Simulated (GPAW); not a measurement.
# TaF3 (Pm-3m) in GPAW: reference runs

How does TaF3 come out in PBE? The cell is run as given and disturbed.

Everything below comes from runs of GPAW 26.7.0. Logs are shortened: lines on timing, memory, paths and dates and some standing lists are left out, and cuts for length are marked. The log counts tension as positive stress, the text compression.

**1. Starting point**

It takes space group Pm-3m (No. 221, cubic). The conventional cell has a = 3.901 Å, b = 3.901 Å, c = 3.901 Å, α = 90.00°, β = 90.00°, γ = 90.00°. Ta (site symmetry m-3m) is surrounded by 6 F at 1.95 Å. F (site symmetry 4/mmm) is surrounded by 2 Ta at 1.95 Å.

**2. Single point, PBE**

run.py

```python
from ase import Atoms
from ase.dft.bandgap import bandgap
from ase.io import write
from ase.units import Bohr, GPa
from gpaw import GPAW, PW
from gpaw.elf import elf_from_dft_calculation

atoms = Atoms(['Ta', 'F', 'F', 'F'],
              cell=[[3.9012, 0.0, 0.0],
                    [0.0, 3.9012, 0.0],
                    [0.0, 0.0, 3.9012]],
              scaled_positions=[[0.0, 0.0, 0.0],
                                [0.0, 0.0, 0.5],
                                [0.0, 0.5, 0.0],
                                [0.5, 0.0, 0.0]],
              pbc=True)

calc = GPAW(mode=PW(800),
            xc='PBE',
            kpts={'size': (7, 7, 7), 'gamma': True},
            occupations={'name': 'fermi-dirac', 'width': 0.05},
            nbands=31,
            convergence={'density': 1e-05, 'energy': 1e-05},
            maxiter=150,
            txt='gpaw.txt')
atoms.calc = calc
energy = atoms.get_potential_energy()
forces = atoms.get_forces()
stress = atoms.get_stress()
calc.write('gs.gpw')
write('result.traj', atoms)
print(f'Energy: {energy:.6f} eV')
print('Forces (eV/A):')
print(forces.round(4))
print('Stress (GPa):', (stress / GPa).round(3))
print('Fermi level:', round(calc.get_fermi_level(), 4), 'eV')
print(f'Gap: {bandgap(calc)[0]:.4f} eV, direct: {bandgap(calc, direct=True)[0]:.4f} eV')

# fields on the real-space grid
write('density.cube', atoms, data=calc.get_pseudo_density() * Bohr**3)
write('potential.cube', atoms, data=calc.get_electrostatic_potential())
write('elf.cube', atoms, data=elf_from_dft_calculation(calc).data)
```

Potentials or basis: GPAW PAW data sets (gpaw-data 1.2.1), pw.

Run with:

```sh
> OMP_NUM_THREADS=1 python run.py
```

gpaw.txt:

```text
__  _  _
 | _ |_)|_||  |
 |__||  | ||/\| - 26.7.0

Input parameters:
  mode=PW(ecut=800.0),
  convergence={'density': 1e-05, 'energy': 1e-05},
  kpts=MonkhorstPack(size=(7, 7, 7), gamma=True),
  maxiter=150,
  nbands=31,
  occupations=Occupations(name='fermi-dirac', width=0.05),
  xc=XC(name='PBE')

Diagonalizing LCAO Hamiltonian
Converting LCAO to pw mode
   .---------.
  /|         |
 * |         |
 | |         |
 | |         |
 F .---------.
 |F         /
 Ta---F----*

Atoms  # Å, Bohr magnetons
|   | symbol |        x |        y |        z |    initial magnetic moments |
|---|--------|----------|----------|----------|-----------------------------|
| 0 |     Ta | 0.000000 | 0.000000 | 0.000000 | ( 0.0000,  0.0000,  0.0000) |
| 1 |      F | 0.000000 | 0.000000 | 1.950600 | ( 0.0000,  0.0000,  0.0000) |
| 2 |      F | 0.000000 | 1.950600 | 0.000000 | ( 0.0000,  0.0000,  0.0000) |
| 3 |      F | 1.950600 | 0.000000 | 0.000000 | ( 0.0000,  0.0000,  0.0000) |

Unit cell  # Å
| periodic |        x |        y |        z |  lengths |    angles |
|----------|----------|----------|----------|----------|-----------|
|      yes | 3.901200 | 0.000000 | 0.000000 | 3.901200 | 90.000000 |
|      yes | 0.000000 | 3.901200 | 0.000000 | 3.901200 | 90.000000 |
|      yes | 0.000000 | 0.000000 | 3.901200 | 3.901200 | 90.000000 |

Number of symmetries: 48
Symmetry operations  # r_c * U_cc + t_c -> r_c
|    | kind |            matrix            |
|----|------|------------------------------|
|  0 |  E   |  1, 0, 0,  0, 1, 0,  0, 0, 1 |
|  1 |  σ   |  1, 0, 0,  0, 1, 0,  0, 0,-1 |
|  2 |  σ   |  1, 0, 0,  0, 0, 1,  0, 1, 0 |
|  3 |  C4  |  1, 0, 0,  0, 0, 1,  0,-1, 0 |
|  4 |  C4  |  1, 0, 0,  0, 0,-1,  0, 1, 0 |
|  5 |  σ   |  1, 0, 0,  0, 0,-1,  0,-1, 0 |
|  6 |  σ   |  1, 0, 0,  0,-1, 0,  0, 0, 1 |
|  7 |  C2  |  1, 0, 0,  0,-1, 0,  0, 0,-1 |
|  8 |  σ   |  0, 1, 0,  1, 0, 0,  0, 0, 1 |
|  9 |  C2  |  0, 1, 0,  1, 0, 0,  0, 0,-1 |
| 10 |  C3  |  0, 1, 0,  0, 0, 1,  1, 0, 0 |
| 11 |  S6  |  0, 1, 0,  0, 0, 1, -1, 0, 0 |
| 12 |  S6  |  0, 1, 0,  0, 0,-1,  1, 0, 0 |
| 13 |  C3  |  0, 1, 0,  0, 0,-1, -1, 0, 0 |
| 14 |  C4  |  0, 1, 0, -1, 0, 0,  0, 0, 1 |
| 15 |  S4  |  0, 1, 0, -1, 0, 0,  0, 0,-1 |
| 16 |  C3  |  0, 0, 1,  1, 0, 0,  0, 1, 0 |
| 17 |  S6  |  0, 0, 1,  1, 0, 0,  0,-1, 0 |
| 18 |  σ   |  0, 0, 1,  0, 1, 0,  1, 0, 0 |
| 19 |  C4  |  0, 0, 1,  0, 1, 0, -1, 0, 0 |
| 20 |  C2  |  0, 0, 1,  0,-1, 0,  1, 0, 0 |
| 21 |  S4  |  0, 0, 1,  0,-1, 0, -1, 0, 0 |
| 22 |  S6  |  0, 0, 1, -1, 0, 0,  0, 1, 0 |
| 23 |  C3  |  0, 0, 1, -1, 0, 0,  0,-1, 0 |
| 24 |  S6  |  0, 0,-1,  1, 0, 0,  0, 1, 0 |
| 25 |  C3  |  0, 0,-1,  1, 0, 0,  0,-1, 0 |
| 26 |  C4  |  0, 0,-1,  0, 1, 0,  1, 0, 0 |
| 27 |  σ   |  0, 0,-1,  0, 1, 0, -1, 0, 0 |
| 28 |  S4  |  0, 0,-1,  0,-1, 0,  1, 0, 0 |
| 29 |  C2  |  0, 0,-1,  0,-1, 0, -1, 0, 0 |
| 30 |  C3  |  0, 0,-1, -1, 0, 0,  0, 1, 0 |
| 31 |  S6  |  0, 0,-1, -1, 0, 0,  0,-1, 0 |
| 32 |  C4  |  0,-1, 0,  1, 0, 0,  0, 0, 1 |
| 33 |  S4  |  0,-1, 0,  1, 0, 0,  0, 0,-1 |
| 34 |  S6  |  0,-1, 0,  0, 0, 1,  1, 0, 0 |
| 35 |  C3  |  0,-1, 0,  0, 0, 1, -1, 0, 0 |
| 36 |  C3  |  0,-1, 0,  0, 0,-1,  1, 0, 0 |
| 37 |  S6  |  0,-1, 0,  0, 0,-1, -1, 0, 0 |
| 38 |  σ   |  0,-1, 0, -1, 0, 0,  0, 0, 1 |
| 39 |  C2  |  0,-1, 0, -1, 0, 0,  0, 0,-1 |
| 40 |  σ   | -1, 0, 0,  0, 1, 0,  0, 0, 1 |
| 41 |  C2  | -1, 0, 0,  0, 1, 0,  0, 0,-1 |
| 42 |  C2  | -1, 0, 0,  0, 0, 1,  0, 1, 0 |
| 43 |  S4  | -1, 0, 0,  0, 0, 1,  0,-1, 0 |
| 44 |  S4  | -1, 0, 0,  0, 0,-1,  0, 1, 0 |
[... 72 lines left out ...]
    |    d |        |      23.609 |    1.307 |

    Using partial waves for Ta as LCAO basis

  F:
    name:    Fluorine
    Z:       9.0
    valence: 7
    core:    2
    charge:  0.0  # [|e|]
    compensation charges:
      type: gauss
      rc: 0.20  # [Å]
      lmax: 2
    cutoffs:
      filter: 1.14  # [Å]
      core: 0.74  # [Å]
    projectors
    | kind |    occ | energy [eV] | rcut [Å] |
    |------|--------|-------------|----------|
    |   2s |  2.000 |     -29.898 |    0.635 |
    |   2p |  5.000 |     -11.110 |    0.635 |
    |    s |        |      -2.687 |    0.635 |
    |    p |        |      16.102 |    0.635 |
    |    d |        |       0.000 |    0.635 |

    Using partial waves for F as LCAO basis

Reference energy: -432314.683757  # eV

eigensolver:
  PPCG
  Converge bands: occupied
  niter=2

density mixing:
  MSR1-Mixer
  Pratt-step length: 0.05
  Maximum mixing coefficient: 0.75
  Old densities: 10
  SVD Regularization: 0.005
  Good broyden scale: 1.0
  Trust region scale: 1.0
  Backstep threshold: 4.0
  History deletion threshold: 6.0
  Fourier metric: weight=20.0, sigma=0.015

occupation numbers:
  Fermi-Dirac:
    width: 0.0500  # eV

poisson solver:
  ecut: 6400.0  # eV

xc functional:
  name: PBE with 2 nearest neighbor stencil

convergence criteria:
- Maximum integral of absolute [dens]ity change: 1e-05 electrons / valence electron
- Maximum [total energy] change in last 3 cyles: 1e-05 eV / valence electron
- Maximum integral of absolute [eigenst]ate change: 4e-08 eV^2 / valence electron
maximum number of iterations: 150

SCF iterations
|iter     | |      energy | eigst |  dens |
|---------|-|-------------|-------|-------|
|iter:   1| |  -25.270735 | +0.00 |       |
|iter:   2| |  -24.944706 | -2.07 | -1.13 |
|iter:   3| |  -24.013333 | -0.76 | -1.18 |
|iter:   4| |  -24.016666 | -3.19 | -1.72 |
|iter:   5| |  -24.020342 | -3.67 | -2.03 |
|iter:   6| |  -24.020695 | -4.71 | -2.70 |
|iter:   7| |  -24.020714 | -6.30 | -3.49 |
|iter:   8| |  -24.020716c| -7.16 | -4.01 |
|iter:   9| |  -24.020716c| -8.19c| -5.13c|

Converged in 9 steps
Energy contributions relative to reference atoms: (reference = -432314.683757)

Energy contributions:
  Kinetic:          67.988455
  Coulomb:         -63.215056
  Zero:              0.079109
  External:          0.000000
  Xc:              -28.856804
  Entropy:          -0.032841
  Spinorbit:         0.000000
  ----------------------------
  Free energy:     -24.037136
  Extrapolated:    -24.020716

dipole moment: (-37.095492, -37.095492, -37.095492)  # |e|*Ang

Fermi level: 7.444
Eigenvalues  # (at kpt = [0.000, 0.000, 0.000])
| band index |      eig [eV] | occ [0-2] |
|------------|---------------|-----------|
|          0 |       -62.559 |     2.000 |
|        ... |               |           |
|         12 |        -1.802 |     2.000 |
|         13 |        -1.755 |     2.000 |
|         14 |        -1.755 |     2.000 |
|         15 |        -1.755 |     2.000 |
|         16 |         6.210 |     2.000 |
|         17 |         6.210 |     2.000 |
[... 8 lines left out ...]
|         26 |        16.873 |     0.000 |
|         27 |        16.873 |     0.000 |
|        ... |               |           |
|         30 |        24.178 |     0.000 |

No gap
No difference between direct/indirect transitions

Forces  # eV/Ang
|        x |        y |        z |
|----------|----------|----------|
|  0.00000 |  0.00000 |  0.00000 |  # Ta   0
| -0.00000 | -0.00000 |  0.00000 |  # F    1
|  0.00000 |  0.00000 | -0.00000 |  # F    2
|  0.00000 |  0.00000 |  0.00000 |  # F    3

Stress tensor  # eV/Ang^3
|         x |         y |         z |
|-----------|-----------|-----------|
| -0.154530 | -0.000000 |  0.000000 |
| -0.000000 | -0.154530 |  0.000000 |
|  0.000000 |  0.000000 | -0.154530 |

# Writing to gs.gpw (mode='')
```

Wall time 36 s (1 thread of Arm Neoverse V1, shared host); peak memory 0.2 GiB.

Results:

* Free energy: -24.0371 eV
* Pressure: 24.8 GPa
* Band gap on the k mesh: none (metal or under the smearing width)

Caveat: so large a pressure means that the cell lies far from this level's equilibrium, or that cutoff or potentials fall short. The run has no spin-orbit coupling, so splittings on Ta are missing.

**3. Single point, PBE (atoms moved at random, drawn with an rms of 0.05 Å)**

run.py

```python
from ase.dft.bandgap import bandgap
from ase.io import read, write
from ase.units import GPa
from gpaw import GPAW, PW

atoms = read('TaF3.xyz')

calc = GPAW(mode=PW(800),
            xc='PBE',
            kpts={'size': (7, 7, 7), 'gamma': True},
            occupations={'name': 'fermi-dirac', 'width': 0.05},
            nbands=31,
            convergence={'density': 1e-05, 'energy': 1e-05},
            maxiter=150,
            txt='gpaw.txt')
atoms.calc = calc
energy = atoms.get_potential_energy()
forces = atoms.get_forces()
stress = atoms.get_stress()
calc.write('gs.gpw')
write('result.traj', atoms)
print(f'Energy: {energy:.6f} eV')
print('Forces (eV/A):')
print(forces.round(4))
print('Stress (GPa):', (stress / GPa).round(3))
print('Fermi level:', round(calc.get_fermi_level(), 4), 'eV')
print(f'Gap: {bandgap(calc)[0]:.4f} eV, direct: {bandgap(calc, direct=True)[0]:.4f} eV')
```

TaF3.xyz

```xyz
4
Lattice="3.9012000000 0.0000000000 0.0000000000 0.0000000000 3.9012000000 0.0000000000 0.0000000000 0.0000000000 3.9012000000" Properties=species:S:1:pos:R:3 pbc="T T T"
Ta    -0.0452539200     -0.0278311608     -0.0057698748
F     -0.0072055164     -0.0422734032      1.9754311380
F     -0.0153473208      1.9769135940      0.0354931176
F      1.9171081980     -0.0591851052      0.0300782520
```

Potentials or basis: GPAW PAW data sets (gpaw-data 1.2.1), pw.

Run with:

```sh
> OMP_NUM_THREADS=1 python run.py
```

Wall time 5.2 min (1 thread of Arm Neoverse V1, shared host); peak memory 0.54 GiB.

Results (log left out):

```
Free energy            : -23.9525 eV
Pressure               : 25.3 GPa
Largest force          : 2.367 eV/Å
Band gap on the k mesh : none (metal or under the smearing width)
```

Forces on the atoms (eV/Å):
```
Ta   0.605  1.871  1.318
F   -0.109  0.068 -1.111
F   -0.086 -2.051 -0.108
F   -0.410  0.112 -0.100
```

Stress tensor (GPa, compression positive):
```
24.84 -0.07 -0.21
-0.07 25.94 -0.15
-0.21 -0.15 25.16
```

Levels at points of the mesh, in eV from the Fermi level:
| k point | band 14 | band 15 | band 16 | band 17 | band 18 | band 19 | band 20 | band 21 |
| --- | --- | --- | --- | --- | --- | --- | --- | --- |
| (0.00, 0.00, 0.00) | -9.22 | -9.21 | -9.21 | -1.22 | -1.21 | -1.20 | -0.49 | 2.64 |

The run has no spin-orbit coupling, so splittings on Ta are missing.

**4. Equation of state, PBE**

run.py

```python
from ase.eos import EquationOfState
from ase.io import Trajectory, read
from ase.units import GPa
from gpaw import GPAW, PW

atoms = read('TaF3.xyz')

traj = Trajectory('eos.traj', 'w')
volumes, energies = [], []
for x in [0.94, 0.96, 0.98, 1.0, 1.02, 1.04, 1.06]:
    a = atoms.copy()
    a.set_cell(atoms.cell * x**(1 / 3), scale_atoms=True)
    calc = GPAW(mode=PW(800),
                xc='PBE',
                kpts={'size': (7, 7, 7), 'gamma': True},
                occupations={'name': 'fermi-dirac', 'width': 0.05},
                nbands=31,
                convergence={'density': 1e-05, 'energy': 1e-05},
                maxiter=150,
                txt=f'eos-{x:.2f}.txt')
    a.calc = calc
    energies.append(a.get_potential_energy(force_consistent=True))
    volumes.append(a.get_volume())
    p = -a.get_stress()[:3].mean() / GPa
    calc.write(f'eos-{x:.2f}.gpw')
    traj.write(a)
    print(f'{x:.2f} {volumes[-1]:10.4f} A^3 {energies[-1]:14.6f} eV {p:9.3f} GPa', flush=True)

v0, e0, B = EquationOfState(volumes, energies, eos='birchmurnaghan').fit()
print(f'V0 = {v0:.4f} A^3, E0 = {e0:.6f} eV, B0 = {B / GPa:.2f} GPa')
```

TaF3.xyz

```xyz
4
Lattice="3.9012000000 0.0000000000 0.0000000000 0.0000000000 3.9012000000 0.0000000000 0.0000000000 0.0000000000 3.9012000000" Properties=species:S:1:pos:R:3 pbc="T T T"
Ta     0.0000000000      0.0000000000      0.0000000000
F      0.0000000000      0.0000000000      1.9506000000
F      0.0000000000      1.9506000000      0.0000000000
F      1.9506000000      0.0000000000      0.0000000000
```

Potentials or basis: GPAW PAW data sets (gpaw-data 1.2.1), pw.

Run with:

```sh
> OMP_NUM_THREADS=1 python run.py
```

The log of the run:

```text
__  _  _
 | _ |_)|_||  |
 |__||  | ||/\| - 26.7.0

Input parameters:
  mode=PW(ecut=800.0),
  convergence={'density': 1e-05, 'energy': 1e-05},
  kpts=MonkhorstPack(size=(7, 7, 7), gamma=True),
  maxiter=150,
  nbands=31,
  occupations=Occupations(name='fermi-dirac', width=0.05),
  xc=XC(name='PBE')

Diagonalizing LCAO Hamiltonian
Converting LCAO to pw mode
   .--------.
  /|        |
 * |        |
 | |        |
 | |        |
 F .--------.
 |F        /
 Ta--F----*

Atoms  # Å, Bohr magnetons
|   | symbol |        x |        y |        z |    initial magnetic moments |
|---|--------|----------|----------|----------|-----------------------------|
| 0 |     Ta | 0.000000 | 0.000000 | 0.000000 | ( 0.0000,  0.0000,  0.0000) |
| 1 |      F | 0.000000 | 0.000000 | 1.910781 | ( 0.0000,  0.0000,  0.0000) |
| 2 |      F | 0.000000 | 1.910781 | 0.000000 | ( 0.0000,  0.0000,  0.0000) |
[... 198 lines left out ...]
|iter:   3| |  -23.269710 | -0.75 | -1.18 |
|iter:   4| |  -23.272806 | -3.08 | -1.74 |
|iter:   5| |  -23.275836 | -3.66 | -2.09 |
|iter:   6| |  -23.276577 | -4.60 | -2.52 |
|iter:   7| |  -23.276587 | -6.03 | -3.46 |
|iter:   8| |  -23.276594c| -7.04 | -3.90 |
|iter:   9| |  -23.276594c| -7.81c| -4.97 |
|iter:  10| |  -23.276594c| -8.13c| -5.41c|

Converged in 10 steps
Energy contributions relative to reference atoms: (reference = -432314.683757)

Energy contributions:
  Kinetic:          86.593528
  Coulomb:         -78.817433
  Zero:              0.103940
  External:          0.000000
  Xc:              -31.140625
  Entropy:          -0.032006
  Spinorbit:         0.000000
  ----------------------------
  Free energy:     -23.292597
  Extrapolated:    -23.276594

dipole moment: (-36.314722, -36.314722, -36.314722)  # |e|*Ang

Fermi level: 8.231
Eigenvalues  # (at kpt = [0.000, 0.000, 0.000])
| band index |      eig [eV] | occ [0-2] |
|------------|---------------|-----------|
|          0 |       -61.757 |     2.000 |
|        ... |               |           |
|         12 |        -1.442 |     2.000 |
|         13 |        -1.304 |     2.000 |
|         14 |        -1.304 |     2.000 |
|         15 |        -1.304 |     2.000 |
|         16 |         6.858 |     2.000 |
|         17 |         6.858 |     2.000 |
[... 8 lines left out ...]
|         26 |        17.878 |     0.000 |
|         27 |        17.957 |     0.000 |
|        ... |               |           |
|         30 |        25.352 |     0.000 |

No gap
No difference between direct/indirect transitions

Stress tensor  # eV/Ang^3
|         x |         y |         z |
|-----------|-----------|-----------|
| -0.247121 |  0.000000 |  0.000000 |
|  0.000000 | -0.247121 |  0.000000 |
|  0.000000 |  0.000000 | -0.247121 |

# Writing to eos-0.94.gpw (mode='')
```

eos-0.96.txt:

```text
SCF iterations
|iter     | |      energy | eigst |  dens |
|---------|-|-------------|-------|-------|
|iter:   1| |  -24.842989 | +0.04 |       |
|iter:   2| |  -24.517468 | -2.06 | -1.13 |
|iter:   3| |  -23.554998 | -0.76 | -1.18 |
|iter:   4| |  -23.557214 | -3.12 | -1.73 |
|iter:   5| |  -23.560624 | -3.69 | -2.07 |
[... 42 lines left out ...]
|         26 |        17.534 |     0.000 |
|         27 |        17.534 |     0.000 |
|        ... |               |           |
|         30 |        24.948 |     0.000 |

No gap
No difference between direct/indirect transitions

Stress tensor  # eV/Ang^3
|         x |         y |         z |
|-----------|-----------|-----------|
| -0.213338 | -0.000000 |  0.000000 |
| -0.000000 | -0.213338 |  0.000000 |
|  0.000000 |  0.000000 | -0.213338 |

# Writing to eos-0.96.gpw (mode='')
```

Wall time 3.9 min (1 thread of Arm Neoverse V1, shared host); peak memory 0.38 GiB.

What came out:

```
Equilibrium volume : outside the volumes run
```

Energy against volume, from the lowest point:
```csv
volume (Å³/atom),energy (meV/atom)
13.953,300.14
14.250,228.92
14.547,167.03
14.843,114.00
15.140,68.93
15.437,31.19
15.734,0.00
```

Spin-orbit coupling is left out, which matters for the levels of Ta.

**5. The runs side by side**

```tsv
task	cell	gap on the mesh (eV)	pressure (GPa)
single point	as given	none	24.8
single point	atoms moved at random, drawn with an rms of 0.05 Å	none	25.3
equation of state	as given	-	-
```

Alike in all rows: level PBE; potentials or basis GPAW PAW data sets (gpaw-data 1.2.1), pw; no spin polarisation; k mesh 7 × 7 × 7; cutoff (eV) 800; smearing fermi-dirac 0.05 eV.

Caveats: so large a pressure means that the cell lies far from this level's equilibrium, or that cutoff or potentials fall short (some runs).

Total energies depend on the potentials used, so only differences within one code and one set of settings carry meaning.
